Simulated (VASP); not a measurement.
# GaAs (P6_3mc) in VASP: a series of runs, part 2 of 3

VASP 6.6.1. The steps go on from the part before.

### 3 Relaxation of cell and atoms, BLYP+D3

Input file INCAR:

```
SYSTEM = GaAs
PREC = Accurate
ENCUT = 600
EDIFF = 1E-7
ISMEAR = -1
SIGMA = 0.05
LREAL = .False.
LASPH = .True.
NELM = 100
ALGO = Normal
ISIF = 3
LWAVE = .False.
LCHARG = .False.
GGA = B5
ALDAX = 1.0
AGGAX = 1.0
AGGAC = 1.0
ALDAC = 0.0
IVDW = 11
VDW_S6 = 1.0
VDW_S8 = 1.682
VDW_SR = 1.094
VDW_SR8 = 1.0
IBRION = 2
NSW = 40
EDIFFG = -0.005
```

Input file KPOINTS:

```
regular mesh
0
Gamma
  8 8 4
  0 0 0
```

Input file POSCAR:

```
GaAs
1.0
    3.9935904432      0.0000000000      0.0000000000
   -1.9967952216      3.4585507761      0.0000000000
    0.0000000000      0.0000000000      6.5861091900
As Ga
2 2
Direct
    0.6666666667      0.3333333333      0.8740159000
    0.3333333333      0.6666666667      0.3740159000
    0.6666666667      0.3333333333      0.4999841000
    0.3333333333      0.6666666667      0.9999841000
```

Potentials or basis: VASP PAW PBE potentials, release 64 (As, Ga_d).

On the command line:

```sh
> cat potpaw_PBE.64/As/POTCAR potpaw_PBE.64/Ga_d/POTCAR > POTCAR
> mpirun -np 1 vasp_std > vasp.out
```

OUTCAR:

```text
SYSTEM = GaAs
   PREC = Accurate
   ENCUT = 600
   EDIFF = 1E-7
   ISMEAR = -1
   LREAL = .False.
   LASPH = .True.
   NELM = 100
   ISIF = 3
   GGA = B5
   IVDW = 11
   IBRION = 2
   NSW = 40
   EDIFFG = -0.005
 IVDW          = 11

 ion  position               nearest neighbor table
   1  0.667  0.333  0.874-   4 2.45   4 2.45   4 2.45   3 2.46
   2  0.333  0.667  0.374-   3 2.45   3 2.45   3 2.45   4 2.46
   3  0.667  0.333  0.500-   2 2.45   2 2.45   2 2.45   1 2.46
   4  0.333  0.667  1.000-   1 2.45   1 2.45   1 2.45   2 2.46

  LATTYP: Found a hexagonal cell.
 ALAT       =     3.9935904432
 C/A-ratio  =     1.6491699096

  Lattice vectors:

 A1 = (   3.9935904432,   0.0000000000,   0.0000000000)
 A2 = (  -1.9967952216,   3.4585507761,   0.0000000000)
 A3 = (   0.0000000000,   0.0000000000,   6.5861091900)

[... 309 lines left out ...]

 number of electron      36.0000009 magnetization

------------------------ aborting loop because EDIFF is reached ----------------------------------------
[... 79 lines left out ...]
--------------------------------------- Ionic step       10  -------------------------------------------

 number of electron      36.0000010 magnetization

 Free energy of the ion-electron system (eV)
  ---------------------------------------------------
  ext. energy  EPLUGINS =         0.00000000
  ---------------------------------------------------
  free energy    TOTEN  =       -13.93987561 eV

  energy without entropy =      -13.93896013  energy(sigma->0) =      -13.93941787

 E-fermi :   3.8677     XC(G=0):  -8.7296

 val. band max:        3.8445281171   @ k =   0.0000   0.0000   0.0000
 cond. band min:       4.4651517781   @ k =   0.0000   0.0000   0.0000
 fundamental gap:      0.6206236610
 Fermi energy:         3.8676635960

 k-point     1 :       0.0000    0.0000    0.0000
  band No.  band energies     occupation
      1     -11.0924      2.00000
      2     -11.0350      2.00000
      3     -11.0319      2.00000
      4     -11.0319      2.00000
      5     -11.0218      2.00000
      6     -11.0218      2.00000
[... 589 lines left out ...]
     21       7.2389      0.00000
     22       7.2389      0.00000

 [... further k-points ...]

------------------------ aborting loop because EDIFF is reached ----------------------------------------

 Edisp (eV)   -1.65709

 E8    (eV) :    -1.1807
[... 27 lines left out ...]
  FREE ENERGIE OF THE ION-ELECTRON SYSTEM (eV)
  ---------------------------------------------------
  free  energy   TOTEN  =       -15.5969692960 eV

  energy  without entropy=      -15.5960538202  energy(sigma->0) =      -15.59651156

 reached required accuracy - stopping structural energy minimisation
```

OSZICAR:

```text
N       E                     dE             d eps       ncg     rms          rms(c)
DAV:   1     0.259409701612E+03    0.25941E+03   -0.18980E+04  1320   0.252E+03
DAV:   2     0.155924397324E+02   -0.24382E+03   -0.23935E+03  1424   0.511E+02
DAV:   3    -0.133088697166E+02   -0.28901E+02   -0.28577E+02  1596   0.136E+02
DAV:   4    -0.142119840132E+02   -0.90311E+00   -0.90051E+00  1562   0.259E+01
[... 83 lines left out ...]
DAV:   2    -0.139399038274E+02    0.71726E-04   -0.40291E-04  1644   0.305E-01    0.310E-02
DAV:   3    -0.139398773362E+02    0.26491E-04   -0.61868E-05  2136   0.888E-02    0.782E-03
DAV:   4    -0.139398758679E+02    0.14683E-05   -0.95896E-06  1470   0.282E-02    0.218E-03
DAV:   5    -0.139398756125E+02    0.25542E-06   -0.85993E-07  1526   0.945E-03    0.827E-04
DAV:   6    -0.139398756068E+02    0.56634E-08   -0.65177E-08   774   0.334E-03
  10 F= -.15596969E+02 E0= -.15596512E+02  d E =-.214562E-04
```

It took 6.9 min on 1 thread of Intel Xeon Platinum 8488C (Sapphire Rapids), shared host; peak memory 0.28 GiB.

Results:

* Free energy: -15.5970 eV
* Relaxed volume: 24.14 Å³/atom
* Relaxed cell: a = 4.068 Å, b = 4.068 Å, c = 6.737 Å, α = 90.00°, β = 90.00°, γ = 120.00°
* Space group after relaxing (to 0.05 Å): P6_3mc (No. 186)
* Energy gained by relaxing: 16.6 meV/atom
* Ionic steps: 10
* Pressure after relaxing: 0.0 GPa
* Band gap on the k mesh: none (metal or under the smearing width)
* Dispersion energy per atom: -0.414 eV

The path:
| step | energy change (eV) | largest force (eV/Å) | pressure (GPa) | volume (Å³) |
| --- | --- | --- | --- | --- |
| 1 | 0.0000 | 0.0687 | 3.95 | 90.97 |
| 2 | -0.0594 | 0.0019 | -1.13 | 98.54 |
| 3 | -0.0663 | 0.0190 | -0.01 | 96.58 |
| 4 | -0.0663 | 0.0179 | -0.07 | 96.69 |
| 5 | -0.0664 | 0.0094 | 0.02 | 96.55 |
| 6 | -0.0664 | 0.0048 | 0.05 | 96.48 |
| 7 | -0.0664 | 0.0073 | 0.01 | 96.51 |
| 8 | -0.0664 | 0.0056 | 0.05 | 96.49 |
| 9 | -0.0664 | 0.0067 | 0.04 | 96.50 |
| 10 | -0.0664 | 0.0000 | 0.01 | 96.55 |

Final structure:
```cif
data_structure
_symmetry_space_group_name_H-M 'P 1'
_symmetry_Int_Tables_number 1
_cell_length_a 4.0679
_cell_length_b 4.0679
_cell_length_c 6.7372
_cell_angle_alpha 90.000
_cell_angle_beta 90.000
_cell_angle_gamma 120.000
_cell_volume 96.55
loop_
_atom_site_label
_atom_site_type_symbol
_atom_site_fract_x
_atom_site_fract_y
_atom_site_fract_z
_atom_site_occupancy
As1 As 0.66667 0.33333 0.87338 1
As2 As 0.33333 0.66667 0.37338 1
Ga1 Ga 0.66667 0.33333 0.50062 1
Ga2 Ga 0.33333 0.66667 0.00062 1
```

Caveat: the PAW data sets were made with another functional, which shifts forces and pressure a little; pairwise dispersion overbinds metals, which lowers pressure and volume; this crystal is a semiconductor, whose small gap the functional closes, so the metal is an error of the method.

### 4 Relaxation of cell and atoms, BLYP+D3(BJ)

Input file INCAR:

```
SYSTEM = GaAs
PREC     = Accurate       ! precision mode
ENCUT    = 600            ! plane-wave cutoff, eV
EDIFF    = 1E-7           ! SCF threshold, eV
ISMEAR   = -1             ! smearing method
SIGMA    = 0.05           ! smearing width, eV
LREAL    = .False.        ! projectors in reciprocal space
LASPH    = .True.         ! aspherical terms in the spheres
NELM     = 60             ! most SCF steps
ALGO     = Normal         ! electronic algorithm
ISIF     = 3              ! what is computed and relaxed
LWAVE    = .False.        ! write WAVECAR
LCHARG   = .False.        ! write CHGCAR
GGA      = B5             ! functional
ALDAX    = 1.0          
AGGAX    = 1.0          
AGGAC    = 1.0          
ALDAC    = 0.0          
IVDW     = 12             ! dispersion correction
VDW_S6   = 1.0          
VDW_S8   = 2.6996       
VDW_A1   = 0.4298       
VDW_A2   = 4.2359       
IBRION   = 2              ! ionic algorithm
NSW      = 60             ! ionic steps
EDIFFG   = -0.01          ! ionic threshold
```

KPOINTS is that of step 3.

POSCAR is that of step 3.

Potentials or basis: VASP PAW PBE potentials, release 64 (As, Ga_d).

On the command line:

```sh
> cat potpaw_PBE.64/As/POTCAR potpaw_PBE.64/Ga_d/POTCAR > POTCAR
> mpirun -np 1 vasp_std > vasp.out
```

OUTCAR:

```text
SYSTEM = GaAs
   PREC = Accurate
   ENCUT = 600
   EDIFF = 1E-7
   ISMEAR = -1
   LREAL = .False.
   LASPH = .True.
   NELM = 60
   ISIF = 3
   GGA = B5
   IVDW = 12
   IBRION = 2
   NSW = 60
   EDIFFG = -0.01
 IVDW          = 12

 ion  position               nearest neighbor table
   1  0.667  0.333  0.874-   4 2.45   4 2.45   4 2.45   3 2.46
   2  0.333  0.667  0.374-   3 2.45   3 2.45   3 2.45   4 2.46
   3  0.667  0.333  0.500-   2 2.45   2 2.45   2 2.45   1 2.46
   4  0.333  0.667  1.000-   1 2.45   1 2.45   1 2.45   2 2.46

  LATTYP: Found a hexagonal cell.
 ALAT       =     3.9935904432
 C/A-ratio  =     1.6491699096

  Lattice vectors:

 A1 = (   3.9935904432,   0.0000000000,   0.0000000000)
 A2 = (  -1.9967952216,   3.4585507761,   0.0000000000)
 A3 = (   0.0000000000,   0.0000000000,   6.5861091900)

Analysis of symmetry for initial positions (statically):
=====================================================================
 Subroutine PRICEL returns:
 Original cell was already a primitive cell.

 Routine SETGRP: Setting up the symmetry group for a
 hexagonal supercell.

 Subroutine GETGRP returns: Found 12 space group operations
 (whereof  6 operations were pure point group operations)
 out of a pool of 24 trial point group operations.

The static configuration has the point symmetry C_3v.
 The point group associated with its full space group is C_6v.

Analysis of symmetry for dynamics (positions and initial velocities):
=====================================================================
 Subroutine PRICEL returns:
 Original cell was already a primitive cell.

 Routine SETGRP: Setting up the symmetry group for a
 hexagonal supercell.

 Subroutine GETGRP returns: Found 12 space group operations
 (whereof  6 operations were pure point group operations)
 out of a pool of 24 trial point group operations.

The dynamic configuration has the point symmetry C_3v.
 The point group associated with its full space group is C_6v.

 Subroutine INISYM returns: Found 12 space group operations
 (whereof  6 operations are pure point group operations),
 and found     1 'primitive' translations

----------------------------------------------------------------------------------------

                                     Primitive cell

  volume of cell :      90.9676

  direct lattice vectors                    reciprocal lattice vectors
     3.993590443  0.000000000  0.000000000     0.250401240  0.144569223  0.000000000
    -1.996795222  3.458550776  0.000000000     0.000000000  0.289138447  0.000000000
     0.000000000  0.000000000  6.586109190     0.000000000  0.000000000  0.151834713

  length of vectors
     3.993590443  3.993590443  6.586109190     0.289138447  0.289138447  0.151834713

  position of ions in fractional coordinates (direct lattice)
     0.666666667  0.333333333  0.874015900
     0.333333333  0.666666667  0.374015900
     0.666666667  0.333333333  0.499984100
     0.333333333  0.666666667  0.999984100

  ion indices of the primitive-cell ions
   primitive index   ion index
                 1           1
                 2           2
                 3           3
                 4           4

----------------------------------------------------------------------------------------

 KPOINTS: regular mesh

Automatic generation of k-mesh.
 Grid dimensions read from file:
 generate k-points for:    8    8    4

 Generating k-lattice:

  Cartesian coordinates                     Fractional coordinates (reciprocal lattice)
     0.031300155  0.018071153  0.000000000     0.125000000  0.000000000  0.000000000
     0.000000000  0.036142306  0.000000000     0.000000000  0.125000000  0.000000000
     0.000000000  0.000000000  0.037958678     0.000000000  0.000000000  0.250000000

  Length of vectors
     0.036142306  0.036142306  0.037958678

  Shift w.r.t. Gamma in fractional coordinates (k-lattice)
     0.000000000  0.000000000  0.000000000

 Subroutine IBZKPT returns following result:
 ===========================================

 Found     30 irreducible k-points:

 Following reciprocal coordinates:
            Coordinates               Weight
  0.000000  0.000000  0.000000      1.000000
  0.125000  0.000000  0.000000      6.000000
  0.250000  0.000000  0.000000      6.000000
  0.375000  0.000000  0.000000      6.000000
  0.500000  0.000000  0.000000      3.000000
  0.125000  0.125000  0.000000      6.000000
[... 16 lines left out ...]
  0.250000  0.000000  0.500000      6.000000
  0.375000  0.000000  0.500000      6.000000
 [... further k-points ...]
   k-points           NKPTS =     30   k-points in BZ     NKDIM =     30   number of bands    NBANDS=     22
   number of dos      NEDOS =    301   number of ions     NIONS =      4
   total plane-waves  NPLWV =  55296
   dimension x,y,z NGX =    32 NGY =   32 NGZ =   54
   dimension x,y,z NGXF=    64 NGYF=   64 NGZF=  108
   ions per type =               2   2
   NGX,Y,Z   is equivalent  to a cutoff of  13.32, 13.32, 13.63 a.u.
   NGXF,Y,Z  is equivalent  to a cutoff of  26.64, 26.64, 27.26 a.u.
 SYSTEM =  GaAs
   PREC   = accura    normal or accurate (medium, high low for compatibility)
   ISTART =      0    job   : 0-new  1-cont  2-samecut
   ICHARG =      2    charge: 1-file 2-atom 10-const
   ISPIN  =      1    spin polarized calculation?
   LNONCOLLINEAR =      F non collinear calculations
   LSORBIT =      F    spin-orbit coupling
   LASPH  =      T    aspherical Exc in radial PAW
   ENCUT  =  600.0 eV  44.10 Ry    6.64 a.u.   7.98  7.98 13.15*2*pi/ulx,y,z
   NELM   =     60;   NELMIN=  2; NELMDL= -5     # of ELM steps
   EDIFF  = 0.1E-06   stopping-criterion for ELM
   LREAL  =      F    real-space projection
   EDIFFG = -.1E-01   stopping-criterion for IOM
   NSW    =     60    number of steps for IOM
   IBRION =      2    ionic relax: 0-MD 1-quasi-New 2-CG
   NFREE  =      1    steps in history (QN), initial steepest desc. (CG)
   ISIF   =      3    stress and relaxation
   ISYM   =      2    0-nonsym 1-usesym 2-fastsym
   POTIM  = 0.5000    time-step for ionic-motion
   TEBEG  =    0.0;   TEEND  =   0.0 temperature during run
   PSTRESS=    0.0 pullay stress
   NELECT =      36.0000    total number of electrons
   NUPDOWN=      -1.0000    fix difference up-down
   EMIN   =  10.00;   EMAX   =-10.00  energy-range for DOS
   EFERMI =   0.00;   METHOD = LEGACY
   ISMEAR =    -1;   SIGMA  =   0.05  broadening in eV -4-tet -1-fermi 0-gaus
   EFERMI_NEDOS =   21; number of points for ismear=-14 and -15
   IALGO  =     38    algorithm
   IMIX   =      4    mixing-type and parameters
     AMIX     =   0.40;   BMIX     =  1.00
     AMIX_MAG =   1.60;   BMIX_MAG =  1.00
  volume/ion in A,a.u.               =      22.74       153.47
  Fermi-wavevector in a.u.,A,eV,Ry     =   1.201933  2.271323 19.655549  1.444642
  Thomas-Fermi vector in A             =   2.337728
   LORBIT       =      0    0 simple, 1 ext, 2 COOP (PROOUT), +10 PAW based schemes
   GGA     = B5    functional components
   LHFCALC =     F    Hartree Fock is set to
   AEXX    =    0.0000 exact exchange contribution
   IVDW    =    12    specifies the selected vdW correction
   LEPSILON=     F    determine dielectric tensor
   LRPA    =     F    only Hartree local field effects (RPA)
 conjugate gradient relaxation of ions
 non-spin polarized calculation
  energy-cutoff  :      600.00
  volume of cell :       90.97
 maximum number of plane-waves:      3062
 NGX is ok and might be reduce to    32
   NGX = 15   NGY = 15   NGZ = 27

--------------------------------------- Ionic step        1  -------------------------------------------

 number of electron      35.9999993 magnetization

 Free energy of the ion-electron system (eV)
  ---------------------------------------------------
  ext. energy  EPLUGINS =         0.00000000
  ---------------------------------------------------
  free energy    TOTEN  =       -13.78418343 eV

  energy without entropy =      -13.78402598  energy(sigma->0) =      -13.78410470

------------------------ aborting loop because EDIFF is reached ----------------------------------------

 Edisp (eV)   -2.95439

 E8    (eV) :    -2.1931
[... 159 lines left out ...]
--------------------------------------- Ionic step        5  -------------------------------------------

 number of electron      35.9999989 magnetization

 Free energy of the ion-electron system (eV)
  ---------------------------------------------------
  ext. energy  EPLUGINS =         0.00000000
  ---------------------------------------------------
  free energy    TOTEN  =       -13.83065979 eV

  energy without entropy =      -13.83031593  energy(sigma->0) =      -13.83048786

 E-fermi :   4.4040     XC(G=0):  -8.9264

 val. band max:        4.2631607578   @ k =   0.0000   0.0000   0.0000
 cond. band min:       4.5027240428   @ k =   0.0000   0.0000   0.0000
 fundamental gap:      0.2395632850
 Fermi energy:         4.4040349716

 k-point     1 :       0.0000    0.0000    0.0000
  band No.  band energies     occupation
      1     -10.7619      2.00000
      2     -10.6911      2.00000
      3     -10.6875      2.00000
      4     -10.6875      2.00000
      5     -10.6757      2.00000
      6     -10.6757      2.00000
[... 589 lines left out ...]
     21       7.6726      0.00000
     22       7.6726      0.00000

 [... further k-points ...]

------------------------ aborting loop because EDIFF is reached ----------------------------------------

 Edisp (eV)   -2.91153

 E8    (eV) :    -2.1610
[... 27 lines left out ...]
  FREE ENERGIE OF THE ION-ELECTRON SYSTEM (eV)
  ---------------------------------------------------
  free  energy   TOTEN  =       -16.7421895447 eV

  energy  without entropy=      -16.7418456773  energy(sigma->0) =      -16.74201761

 reached required accuracy - stopping structural energy minimisation
```

Wall time 3.7 min (1 thread of Intel Xeon Platinum 8488C (Sapphire Rapids), shared host); peak memory 0.28 GiB.

Results:

```yaml
Free_energy: -16.7422 eV
Relaxed_volume: 23.04 Å³/atom
Relaxed_cell: a = 4.009 Å, b = 4.009 Å, c = 6.622 Å, α = 90.00°, β = 90.00°, γ = 120.00°
Space_group_after_relaxing_to_0.05_Å: P6_3mc (No. 186)
Energy_gained_by_relaxing: 0.9 meV/atom
Ionic_steps: 5
Pressure_after_relaxing: 0.0 GPa
Largest_force_after_relaxing: 0.010 eV/Å
Band_gap_on_the_k_mesh: 0.24 eV, direct
Dispersion_energy_per_atom: -0.728 eV
```

Forces in eV/Å, atoms in the order of the input:
```
As   0.000  0.000 -0.010
As   0.000  0.000 -0.010
Ga   0.000  0.000  0.010
Ga   0.000  0.000  0.010
```

Step by step:
```tsv
step	energy change (eV)	largest force (eV/Å)	pressure (GPa)	volume (Å³)
1	0.0000	0.0367	0.88	90.97
2	-0.0032	0.0071	-0.31	92.63
3	-0.0035	0.0144	-0.03	92.21
4	-0.0035	0.0149	0.01	92.19
5	-0.0036	0.0097	-0.01	92.18
```

Final structure:
```
As Ga
1.0
     4.00907    0.00000    0.00000
    -2.00454    3.47196    0.00000
     0.00000    0.00000    6.62239
As Ga
2 2
Direct
  0.66667 0.33333 0.87372
  0.33333 0.66667 0.37372
  0.66667 0.33333 0.50028
  0.33333 0.66667 0.00028
```

Caveat: the PAW data sets were made with another functional, which shifts forces and pressure a little. As with any semilocal functional, this BLYP gap is likely too small.

(Part 2 of 3 ends here.)
